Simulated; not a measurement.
The system is YbGe2Ru2.

```
Yb Ru Ge
1.0
    -2.10150    2.10150    4.88150
     2.10150   -2.10150    4.88150
     2.10150    2.10150   -4.88150
Yb Ru Ge
1 2 2
Cartesian
  0.0000 0.0000 0.0000
  2.1015 0.0000 2.4407
  0.0000 2.1015 2.4407
  0.0000 0.0000 6.1019
  0.0000 0.0000 3.6611
```

A run of the program on this cell left the log below. Logs are shortened: lines on timing, memory, paths and dates and some standing lists are left out, and cuts for length are marked.

```text
Warning: where an SCF of this run starts from atoms to list the orders of its open shells, Yb (site 0, from 0) starts with 0.44 μB on its 4f shell and 0.44 μB on its 5d shell, in the place of the 1.00 μB that the deck gives it: its open shells can hold no more by Hund's first rule. To start from spheres of the given moment, type scf.initial_density.shell_occupations: []
Warning: RAYON_NUM_THREADS=2 ignored (pool sized by the plan → 2); use --threads N
Yb: projections on atomic orbitals take those of the free atom [Kr 4d10] 4f14 5s2 5p6 5d0 6s2, of charge +0.00 (hamiltonian.pseudopotentials.projection_atoms); the dataset's partial waves leave at most 1.5e-4 of an orbital's norm unspanned inside its sphere
scf.n_extra_bands = 12 over 42 filled bands (N_el = 84.0): the run solves 54 bands
Engine: dft, aarch64-unknown-linux-gnu
Pseudopotentials: kind: paw
Pseudopotential: Yb, paw, valence charge 24, recommended cutoff 420 eV (normal), Yb.paw
Pseudopotential: Ru, paw, valence charge 16, recommended cutoff 420 eV (normal), Ru.paw
Pseudopotential: Ge, paw, valence charge 14, recommended cutoff 420 eV (normal), Ge.paw
Functional definition: PBEsol
  exchange = pbesol_x
  correlation = pbesol_c
Crystal: 5 atoms, lattice volume = 86.233 Å³
Basis set: ecut = 420 eV, 1661 PW (Γ), exchange–correlation on 80×80×80 points (8 copies of the dense FFT grid, shifted against one another)
Bands: 54, of which v1, the nominal top of the filled ones, is band 42 counted from 1 (41 counted from 0)
Symmetry: 16 space group operations
[... 68 lines left out ...]
  E_ewald      = -11493.343728
  E_core_change = 3.471658  (= ΣΔE_core)
  E_smearing   = -0.053963  (= −TS)
  E_closure    = 0.000000  (closes the sum)
  Σ components = -33819.260418   (vs F -33819.260418, Δ=0.00e0)
--- Forces (eV/Å), atoms counted from 1 ---
  atom   1  Yb     0.00000000     0.00000000     0.00000000
  atom   2  Ru     0.00000000     0.00000000     0.00000000
  atom   3  Ru     0.00000000     0.00000000     0.00000000
  atom   4  Ge    -0.00000000     0.00000000     0.80045628
  atom   5  Ge    -0.00000000     0.00000000    -0.80045628
  max |Σ_I F_I| component: 2.22e-16 eV/Å
--- Stress (GPa, compression-positive) ---
       -1.755742       0.000000       0.000000
        0.000000      -1.755742       0.000000
        0.000000       0.000000       2.384305
  P = ⅓ Tr σ = -0.3757 GPa (-3.757 kbar)
--- Band table (eV; the first three rows and the last of 150) ---
  k-point 0 ↑: bands = ["-55.6602", "-55.6259", "-34.9474", "-25.8616", "-25.8616", "-25.6655", "-25.6655", "-25.6599", "-25.6138", "-7.8314", "-7.7521", "-7.7521", "-7.6692", "-7.6643", "-7.6543", "-7.6431", "-7.6431", "-7.6325", "-7.5962", "-7.2519", "-7.2519", "-7.1644", "5.1341", "8.3962", "10.7591", "12.4237", "12.4237", "12.8933", "14.1651", "14.8033", "14.8033", "15.3373", "15.6410", "15.9108", "15.9108", "15.9623", "15.9904", "16.0146", "16.0146", "16.2324", "16.3119", "16.3119", "16.4057", "17.0250", "17.6660", "19.6164", "19.6164", "19.8725", "20.5965", "21.6572", "23.2150", "23.7508", "23.7508", "23.8132"]
  k-point 1 ↑: bands = ["-55.6581", "-55.6279", "-34.9472", "-25.8648", "-25.8367", "-25.6919", "-25.6632", "-25.6570", "-25.6163", "-7.8318", "-7.7539", "-7.7500", "-7.6695", "-7.6638", "-7.6603", "-7.6447", "-7.6444", "-7.6332", "-7.5938", "-7.2560", "-7.2560", "-7.1654", "5.3151", "8.4518", "10.9604", "12.0458", "12.5440", "13.0877", "13.8582", "14.3889", "15.1823", "15.3535", "15.5590", "15.8262", "15.8655", "15.9717", "15.9865", "16.0048", "16.0099", "16.0529", "16.2057", "16.2138", "16.2501", "16.8972", "17.9570", "18.5931", "20.1588", "20.1888", "21.3405", "22.4050", "22.5370", "23.3004", "24.4010", "24.8487"]
  k-point 2 ↑: bands = ["-55.6530", "-55.6329", "-34.9467", "-25.8730", "-25.7732", "-25.7586", "-25.6574", "-25.6495", "-25.6226", "-7.8325", "-7.7588", "-7.7484", "-7.6699", "-7.6693", "-7.6623", "-7.6481", "-7.6478", "-7.6370", "-7.5887", "-7.2677", "-7.2665", "-7.1652", "5.7631", "8.5874", "11.0989", "11.9039", "12.8558", "13.3060", "13.4431", "13.6002", "15.1547", "15.3122", "15.5300", "15.5844", "15.6129", "15.8994", "15.9662", "15.9943", "15.9944", "16.0508", "16.0876", "16.1111", "16.1808", "16.7003", "17.9997", "18.2189", "20.5524", "21.2666", "21.7259", "21.9524", "22.5461", "23.4913", "23.7137", "24.8206"]
  k-point 74 ↓: bands = ["-55.6591", "-55.6269", "-34.9475", "-25.8563", "-25.8558", "-25.6720", "-25.6714", "-25.6579", "-25.6147", "-7.8309", "-7.7511", "-7.7503", "-7.6777", "-7.6562", "-7.6495", "-7.6457", "-7.6446", "-7.6408", "-7.5870", "-7.2581", "-7.2461", "-7.1873", "6.1028", "7.0745", "11.0314", "12.6216", "12.6434", "13.0213", "13.5959", "13.7911", "13.9058", "14.6442", "15.8185", "15.8507", "15.9156", "15.9887", "16.0071", "16.0225", "16.0290", "16.2608", "16.2738", "16.5680", "17.7734", "18.1802", "19.3958", "20.0661", "20.2674", "20.4339", "21.2363", "21.5630", "22.0289", "22.3729", "22.4987", "23.8486"]
```

Write the input and the command behind it.

Band structure with PBEsol, collinear spin, ferromagnetic start. The files as run (others can give the same):

input.yaml
```yaml
crystal:
  lattice:
    - [-2.1015, 2.1015, 4.8815]
    - [2.1015, -2.1015, 4.8815]
    - [2.1015, 2.1015, -4.8815]
  atoms:
    - { symbol: Yb, position: [0.0, 0.0, 0.0], spin: 1.0 }
    - { symbol: Ru, position: [0.25, 0.75, 0.5], spin: 1.0 }
    - { symbol: Ru, position: [0.75, 0.25, 0.5], spin: 1.0 }
    - { symbol: Ge, position: [0.625, 0.625, 0.0] }
    - { symbol: Ge, position: [0.375, 0.375, 0.0] }
hamiltonian:
  xc: pbesol
  pseudopotentials: { kind: paw }
magnetization:
  spin_polarized: true
kpoints:
  mp_grid: { grid: [9, 9, 9] }
  band_path:
    path:
      - [[0.0, 0.0, 0.0], [0.0, 0.0, 0.5], [-0.0926663817, 0.0926663817, 0.5], [-0.2963331909, 0.2963331909, 0.2963331909], [0.0, 0.0, 0.0], [0.5, 0.5, -0.5], [0.2963331909, 0.7036668091, -0.2963331909], [0.0, 0.5, 0.0], [0.25, 0.25, 0.25], [0.5, 0.5, -0.0926663817], [0.5, 0.5, -0.5]]
      - [[0.0, 0.0, 0.5], [0.25, 0.25, 0.25]]
    npoints: 14
scf:
  occupations: { method: fermi_dirac, width: 0.05 }
  n_extra_bands: 12
output:
  forces: true
  stress: true
  eigenvalues: true
  fatbands: true
```

Potentials or basis: built-in PAW.
Command:
```bash
$ dft run input.yaml --threads 2 --pin off --max-ram 5632MiB --backend cpu --events-out ev --progress --plain --runs-dir out
```

Caveat: spin-orbit coupling is left out, which moves the levels of the heavy elements; the cell's inner coordinates are idealised or old, which leaves forces on the atoms; without U or exact exchange the f levels are misplaced, which can close gaps and shift moments and volumes; the PAW data sets come from PBE, with cores solved anew for the run's functional, which leaves a small shift of forces and pressure; the starting moments weren't kept.

Time and hardware: a run of the PBEsol band structure behind this (5 atoms in its input) needed 95 s (wall time) on 2 threads of Arm Neoverse V1, with a peak memory of 0.87 GiB. The host was shared, so the time is rough. The program was a development build.
